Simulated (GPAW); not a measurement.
# ZrO2 (Fm-3m) in GPAW: a series of runs

The runs below take ZrO2 through equation of state, band structure, Wannier functions, with revPBE+D3, vdW-DF2, RPBE.

Program: GPAW 26.7.0. These are calculated values, not measurements. Logs are shortened: lines on timing, memory, paths and dates and some standing lists are left out, and cuts for length are marked. The log counts tension as positive stress, the text compression.

**1. Starting point**

It takes space group Fm-3m (No. 225, cubic). The conventional cell has a = 5.090 Å, b = 5.090 Å, c = 5.090 Å, α = 90.00°, β = 90.00°, γ = 90.00°. Zr (site symmetry m-3m) has 8 O at 2.20 Å as nearest neighbours. O (site symmetry -43m) has 4 Zr at 2.20 Å as nearest neighbours.

Measurements of this composition are mostly on another form, of space group No. 14.

**2. Equation of state, revPBE+D3**

The input, run.py:

```python
from ase.calculators.mixing import SumCalculator
from ase.eos import EquationOfState
from ase.io import Trajectory, read
from ase.units import GPa
from dftd3.ase import DFTD3
from gpaw import GPAW, PW

atoms = read('POSCAR')

traj = Trajectory('eos.traj', 'w')
volumes, energies = [], []
for x in [0.94, 0.96, 0.98, 1.0, 1.02, 1.04, 1.06]:
    a = atoms.copy()
    a.set_cell(atoms.cell * x**(1 / 3), scale_atoms=True)
    calc = GPAW(mode=PW(800),
                xc='revPBE',
                kpts={'size': (7, 7, 7), 'gamma': True},
                occupations={'name': 'fermi-dirac', 'width': 0.05},
                nbands=24,
                convergence={'density': 1e-05, 'energy': 1e-05},
                maxiter=150,
                txt=f'eos-{x:.2f}.txt')
    a.calc = SumCalculator([calc, DFTD3(method='revpbe', damping='d3zero')])
    energies.append(a.get_potential_energy())
    volumes.append(a.get_volume())
    p = -a.get_stress()[:3].mean() / GPa
    calc.write(f'eos-{x:.2f}.gpw')
    traj.write(a)
    print(f'{x:.2f} {volumes[-1]:10.4f} A^3 {energies[-1]:14.6f} eV {p:9.3f} GPa', flush=True)

v0, e0, B = EquationOfState(volumes, energies, eos='birchmurnaghan').fit()
print(f'V0 = {v0:.4f} A^3, E0 = {e0:.6f} eV, B0 = {B / GPa:.2f} GPa')
```

The input, POSCAR:

```
ZrO2
1.0
    0.0000000000      2.5450727058      2.5450727058
    2.5450727058      0.0000000000      2.5450727058
    2.5450727058      2.5450727058      0.0000000000
Zr O
1 2
Direct
    0.0000000000      0.0000000000      0.0000000000
    0.7500000000      0.7500000000      0.7500000000
    0.2500000000      0.2500000000      0.2500000000
```

Potentials or basis: the program's PAW data sets (release 1.2.1) made for this functional, pw.

On the command line:

```
$ OMP_NUM_THREADS=1 python run.py
```

Output:

```text
__  _  _
 | _ |_)|_||  |
 |__||  | ||/\| - 26.7.0

Input parameters:
  mode=PW(ecut=800.0),
  convergence={'density': 1e-05, 'energy': 1e-05},
  kpts=MonkhorstPack(size=(7, 7, 7), gamma=True),
  maxiter=150,
  nbands=24,
  occupations=Occupations(name='fermi-dirac', width=0.05),
  xc=XC(name='revPBE')

Diagonalizing LCAO Hamiltonian
Converting LCAO to pw mode

                   O

           O

       Zr

Atoms  # Å, Bohr magnetons
|   | symbol |        x |        y |        z |    initial magnetic moments |
|---|--------|----------|----------|----------|-----------------------------|
| 0 |     Zr | 0.000000 | 0.000000 | 0.000000 | ( 0.0000,  0.0000,  0.0000) |
| 1 |      O | 3.739677 | 3.739677 | 3.739677 | ( 0.0000,  0.0000,  0.0000) |
| 2 |      O | 1.246559 | 1.246559 | 1.246559 | ( 0.0000,  0.0000,  0.0000) |

Unit cell  # Å
| periodic |        x |        y |        z |  lengths |    angles |
|----------|----------|----------|----------|----------|-----------|
|      yes | 0.000000 | 2.493118 | 2.493118 | 3.525801 | 60.000000 |
|      yes | 2.493118 | 0.000000 | 2.493118 | 3.525801 | 60.000000 |
|      yes | 2.493118 | 2.493118 | 0.000000 | 3.525801 | 60.000000 |

Number of symmetries: 48
Symmetry operations  # r_c * U_cc + t_c -> r_c
|    | kind |            matrix            |
|----|------|------------------------------|
|  0 |  σ   |  1, 0, 0,  1, 0,-1,  1,-1, 0 |
|  1 |  C2  |  1, 0, 0,  1,-1, 0,  1, 0,-1 |
|  2 |  E   |  1, 0, 0,  0, 1, 0,  0, 0, 1 |
|  3 |  σ   |  1, 0, 0,  0, 0, 1,  0, 1, 0 |
|  4 |  C4  |  1, 0,-1,  1, 0, 0,  1,-1, 0 |
|  5 |  S6  |  1, 0,-1,  1,-1, 0,  1, 0, 0 |
|  6 |  σ   |  1, 0,-1,  0, 1,-1,  0, 0,-1 |
|  7 |  C3  |  1, 0,-1,  0, 0,-1,  0, 1,-1 |
|  8 |  S6  |  1,-1, 0,  1, 0, 0,  1, 0,-1 |
|  9 |  C4  |  1,-1, 0,  1, 0,-1,  1, 0, 0 |
| 10 |  C3  |  1,-1, 0,  0,-1, 1,  0,-1, 0 |
| 11 |  σ   |  1,-1, 0,  0,-1, 0,  0,-1, 1 |
| 12 |  σ   |  0, 1, 0,  1, 0, 0,  0, 0, 1 |
| 13 |  C4  |  0, 1, 0,  0, 1,-1, -1, 1, 0 |
| 14 |  C3  |  0, 1, 0,  0, 0, 1,  1, 0, 0 |
| 15 |  S6  |  0, 1, 0, -1, 1, 0,  0, 1,-1 |
| 16 |  C2  |  0, 1,-1,  1, 0,-1,  0, 0,-1 |
| 17 |  σ   |  0, 1,-1,  0, 1, 0, -1, 1, 0 |
| 18 |  S4  |  0, 1,-1,  0, 0,-1,  1, 0,-1 |
| 19 |  C4  |  0, 1,-1, -1, 1, 0,  0, 1, 0 |
| 20 |  C3  |  0, 0, 1,  1, 0, 0,  0, 1, 0 |
| 21 |  σ   |  0, 0, 1,  0, 1, 0,  1, 0, 0 |
| 22 |  S6  |  0, 0, 1,  0,-1, 1, -1, 0, 1 |
| 23 |  C4  |  0, 0, 1, -1, 0, 1,  0,-1, 1 |
| 24 |  S4  |  0, 0,-1,  1, 0,-1,  0, 1,-1 |
| 25 |  C3  |  0, 0,-1,  0, 1,-1,  1, 0,-1 |
| 26 |  C2  |  0, 0,-1,  0,-1, 0, -1, 0, 0 |
| 27 |  S6  |  0, 0,-1, -1, 0, 0,  0,-1, 0 |
| 28 |  S4  |  0,-1, 1,  1,-1, 0,  0,-1, 0 |
| 29 |  C4  |  0,-1, 1,  0, 0, 1, -1, 0, 1 |
| 30 |  C2  |  0,-1, 1,  0,-1, 0,  1,-1, 0 |
| 31 |  σ   |  0,-1, 1, -1, 0, 1,  0, 0, 1 |
| 32 |  C3  |  0,-1, 0,  1,-1, 0,  0,-1, 1 |
| 33 |  S6  |  0,-1, 0,  0, 0,-1, -1, 0, 0 |
| 34 |  S4  |  0,-1, 0,  0,-1, 1,  1,-1, 0 |
| 35 |  C2  |  0,-1, 0, -1, 0, 0,  0, 0,-1 |
| 36 |  C2  | -1, 1, 0,  0, 1, 0,  0, 1,-1 |
| 37 |  S6  | -1, 1, 0,  0, 1,-1,  0, 1, 0 |
| 38 |  S4  | -1, 1, 0, -1, 0, 1, -1, 0, 0 |
| 39 |  C3  | -1, 1, 0, -1, 0, 0, -1, 0, 1 |
| 40 |  S6  | -1, 0, 1,  0, 0, 1,  0,-1, 1 |
| 41 |  C2  | -1, 0, 1,  0,-1, 1,  0, 0, 1 |
[... 68 lines left out ...]
    | kind |    occ | energy [eV] | rcut [Å] |
    |------|--------|-------------|----------|
    |   4s |  2.000 |     -54.468 |    1.323 |
    |   5s |  2.000 |      -4.393 |    1.323 |
    |   4p |  6.000 |     -32.460 |    1.334 |
    |   5p |  0.000 |      -1.451 |    1.334 |
    |   4d |  2.000 |      -3.567 |    1.244 |
    |    d |        |      23.644 |    1.244 |

    Using partial waves for Zr as LCAO basis

  O:
    name:    Oxygen
    Z:       8.0
    valence: 6
    core:    2
    charge:  0.0  # [|e|]
    compensation charges:
      type: gauss
      rc: 0.21  # [Å]
      lmax: 2
    cutoffs:
      filter: 1.17  # [Å]
      core: 0.83  # [Å]
    projectors
    | kind |    occ | energy [eV] | rcut [Å] |
    |------|--------|-------------|----------|
    |   2s |  2.000 |     -23.998 |    0.688 |
    |   2p |  4.000 |      -8.969 |    0.598 |
    |    s |        |       3.214 |    0.688 |
    |    p |        |      18.243 |    0.598 |
    |    d |        |       0.000 |    0.619 |

    Using partial waves for O as LCAO basis

Reference energy: -101983.671352  # eV

eigensolver:
  PPCG
  Converge bands: occupied
  niter=2

density mixing:
  MSR1-Mixer
  Pratt-step length: 0.05
  Maximum mixing coefficient: 0.75
  Old densities: 10
  SVD Regularization: 0.005
  Good broyden scale: 1.0
  Trust region scale: 1.0
  Backstep threshold: 4.0
  History deletion threshold: 6.0
  Fourier metric: weight=20.0, sigma=0.015

occupation numbers:
  Fermi-Dirac:
    width: 0.0500  # eV

poisson solver:
  ecut: 6400.0  # eV

xc functional:
  name: revPBE with 2 nearest neighbor stencil

convergence criteria:
- Maximum integral of absolute [dens]ity change: 1e-05 electrons / valence electron
- Maximum [total energy] change in last 3 cyles: 1e-05 eV / valence electron
- Maximum integral of absolute [eigenst]ate change: 4e-08 eV^2 / valence electron
maximum number of iterations: 150

SCF iterations
|iter     | |      energy | eigst |  dens |
|---------|-|-------------|-------|-------|
|iter:   1| |  -30.705107 | +0.10 |       |
|iter:   2| |  -29.568741 | -1.66 | -0.81 |
|iter:   3| |  -26.642775 | -0.79 | -0.86 |
|iter:   4| |  -26.645944 | -2.63 | -1.47 |
|iter:   5| |  -26.663065 | -2.89 | -1.72 |
|iter:   6| |  -26.662870 | -4.39 | -2.80 |
|iter:   7| |  -26.662914c| -5.76 | -3.33 |
|iter:   8| |  -26.662925c| -6.52 | -3.72 |
|iter:   9| |  -26.662925c| -8.33c| -4.69 |
|iter:  10| |  -26.662925c| -7.77c| -5.17c|

Converged in 10 steps
Energy contributions relative to reference atoms: (reference = -101983.671352)

Energy contributions:
  Kinetic:          37.416920
  Coulomb:         -38.930368
  Zero:              0.617635
  External:          0.000000
  Xc:              -25.767111
  Entropy:          -0.000000
  Spinorbit:         0.000000
  ----------------------------
  Free energy:     -26.662925
  Extrapolated:    -26.662925

dipole moment: (-18.207181, -18.207181, -18.207181)  # |e|*Ang

Fermi level: 9.957
Eigenvalues  # (at kpt = [0.000, 0.000, 0.000])
| band index |      eig [eV] | occ [0-2] |
|------------|---------------|-----------|
|          0 |       -38.845 |     2.000 |
|        ... |               |           |
|          4 |        -9.506 |     2.000 |
|          5 |        -6.745 |     2.000 |
|          6 |         3.449 |     2.000 |
|          7 |         3.449 |     2.000 |
|          8 |         3.449 |     2.000 |
|          9 |         8.472 |     2.000 |
[... 8 lines left out ...]
|         18 |        24.038 |     0.000 |
|         19 |        24.038 |     0.000 |
|        ... |               |           |
|         23 |        33.707 |     0.000 |

Gap: 3.643 eV
Transition (v -> c):
  (s=0, k=15, n=11, [0.43, 0.43, -0.14]) -> (s=0, k=0, n=12, [0.00, 0.00, 0.00])
Direct/indirect transitions are different
Direct gap: 4.099 eV
Transition at: (s=0, k=0, n=11, [0.00, 0.00, 0.00])

Stress tensor  # eV/Ang^3
|         x |         y |         z |
|-----------|-----------|-----------|
| -0.144213 |  0.000000 |  0.000000 |
|  0.000000 | -0.144213 | -0.000000 |
|  0.000000 | -0.000000 | -0.144213 |

# Writing to eos-0.94.gpw (mode='')
```

eos-1.00.txt:

```text
SCF iterations
|iter     | |      energy | eigst |  dens |
|---------|-|-------------|-------|-------|
|iter:   1| |  -30.880671 | +0.09 |       |
|iter:   2| |  -29.718325 | -1.66 | -0.80 |
|iter:   3| |  -26.816812 | -0.84 | -0.86 |
|iter:   4| |  -26.817450 | -2.58 | -1.45 |
|iter:   5| |  -26.836521 | -2.81 | -1.70 |
[... 50 lines left out ...]
  (s=0, k=15, n=11, [0.43, 0.43, -0.14]) -> (s=0, k=0, n=12, [0.00, 0.00, 0.00])
Direct/indirect transitions are different
Direct gap: 3.913 eV
Transition at: (s=0, k=0, n=11, [0.00, 0.00, 0.00])

Stress tensor  # eV/Ang^3
|         x |         y |         z |
|-----------|-----------|-----------|
| -0.034268 |  0.000000 |  0.000000 |
|  0.000000 | -0.034268 | -0.000000 |
|  0.000000 | -0.000000 | -0.034268 |

# Writing to eos-1.00.gpw (mode='')
```

It took 1.7 min on 1 thread of AMD EPYC 7B13 (Zen 3), shared host; peak memory 0.27 GiB.

Results:

```
Equilibrium volume                      : 10.99 Å³/atom
Bulk modulus                            : 232 GPa
Pressure derivative of the bulk modulus : 4.4
```

Energy against volume, from the lowest point:
```
volume (Å³/atom)  energy (meV/atom)
          10.331              32.27
          10.551              13.87
          10.770               3.37
          10.990               0.00
          11.210               3.04
          11.430              11.82
          11.650              25.71
```

**3. Band structure, vdW-DF2, spin-orbit coupling, no magnetisation**

The input, run.py:

```python
import numpy as np
from ase.dft.bandgap import bandgap
from ase.io import write
from ase.spacegroup import crystal
from gpaw import GPAW, PW
from gpaw.spinorbit import soc_eigenstates

# Zr 4a
# O 8c
atoms = crystal(['Zr', 'O'],
                basis=[[0.0, 0.0, 0.0],
                       [0.25, 0.25, 0.75]],
                spacegroup=225, setting=1,  # Fm-3m
                cellpar=[5.09014541, 5.09014541, 5.09014541, 90.0, 90.0, 90.0],
                primitive_cell=True)

calc = GPAW(mode=PW(800),
            xc={'name': 'vdW-DF2', 'backend': 'libvdwxc'},
            kpts={'size': (7, 7, 7), 'gamma': True},
            occupations={'name': 'fermi-dirac', 'width': 0.05},
            nbands=24,
            convergence={'density': 1e-05, 'energy': 1e-05},
            maxiter=150,
            txt='gpaw.txt')
atoms.calc = calc
energy = atoms.get_potential_energy()
forces = atoms.get_forces()
calc.write('gs.gpw')
write('result.traj', atoms)
print(f'Energy: {energy:.6f} eV')
print('Forces (eV/A):')
print(forces.round(4))
print('Fermi level:', round(calc.get_fermi_level(), 4), 'eV')
print(f'Gap: {bandgap(calc)[0]:.4f} eV, direct: {bandgap(calc, direct=True)[0]:.4f} eV')

path = atoms.cell.bandpath('GXWKGLUWLK,UX', npoints=80, eps=1e-4)
bs_calc = calc.fixed_density(kpts=path, symmetry='off', nbands=35,
                             convergence={'bands': 'CBM+6.0', 'eigenstates': 1e-6}, txt='bands.txt')
bs = bs_calc.band_structure()
bs.write('bs.json')
print(f'Gap on the path: {bandgap(bs_calc)[0]:.4f} eV')

soc = soc_eigenstates(bs_calc, theta=0, phi=0)
np.savetxt('soc_bands.dat', soc.eigenvalues(), fmt='%.4f')
mesh = soc_eigenstates('gs.gpw', theta=0, phi=0)
np.savetxt('soc_mesh.dat', mesh.eigenvalues(), fmt='%.4f')
print('Fermi level with spin-orbit coupling:', round(mesh.fermi_level, 4), 'eV')
```

Potentials or basis: GPAW PAW data sets (gpaw-data 1.2.1), pw.

On the command line:

```
$ OMP_NUM_THREADS=1 python run.py
```

Run time: 42 s. Hardware: 1 thread of AMD EPYC 7B13 (Zen 3), shared host; peak memory 0.37 GiB.

It converged, with:

```yaml
Free_energy: -136.8752 eV
Band_gap_on_the_k_mesh: 3.57 eV, indirect (least direct gap 3.98 eV)
Band_gap_along_the_path: 3.49 eV, indirect (least direct gap 3.89 eV)
```

Levels at the corners of the path, in eV from the valence-band top:
| point | band 21 | band 22 | band 23 | band 24 | band 25 | band 26 | band 27 | band 28 |
| --- | --- | --- | --- | --- | --- | --- | --- | --- |
| Γ | -0.50 | -0.50 | -0.50 | -0.50 | 3.49 | 3.49 | 3.49 | 3.49 |
| X | -1.45 | -1.45 | 0.00 | 0.00 | 3.89 | 3.89 | 4.78 | 4.78 |
| W | -1.34 | -1.34 | -0.20 | -0.20 | 4.50 | 4.50 | 4.64 | 4.64 |
| K | -1.18 | -1.18 | -0.32 | -0.32 | 4.10 | 4.10 | 4.79 | 4.79 |
| Γ | -0.50 | -0.50 | -0.50 | -0.50 | 3.49 | 3.49 | 3.49 | 3.49 |
| L | -1.63 | -1.63 | -1.54 | -1.54 | 4.04 | 4.04 | 4.10 | 4.10 |
| U | -1.18 | -1.18 | -0.32 | -0.32 | 4.10 | 4.10 | 4.79 | 4.79 |
| W | -1.34 | -1.34 | -0.20 | -0.20 | 4.50 | 4.50 | 4.64 | 4.64 |
| L | -1.63 | -1.63 | -1.54 | -1.54 | 4.04 | 4.04 | 4.10 | 4.10 |
| K | -1.18 | -1.18 | -0.32 | -0.32 | 4.10 | 4.10 | 4.79 | 4.79 |
| U | -1.18 | -1.18 | -0.32 | -0.32 | 4.10 | 4.10 | 4.79 | 4.79 |
| X | -1.45 | -1.45 | 0.00 | 0.00 | 3.89 | 3.89 | 4.78 | 4.78 |

Caveat: spin-orbit coupling was added after a scalar SCF, so levels and gaps hold it while energy, forces, pressure and moments don't; this program's spin-orbit splittings come out too wide for heavy elements; the PAW data sets were made with another functional, which shifts forces and pressure a little; the mesh misses the band edges, which the band path finds closer together.

[end of part 1 of 2]
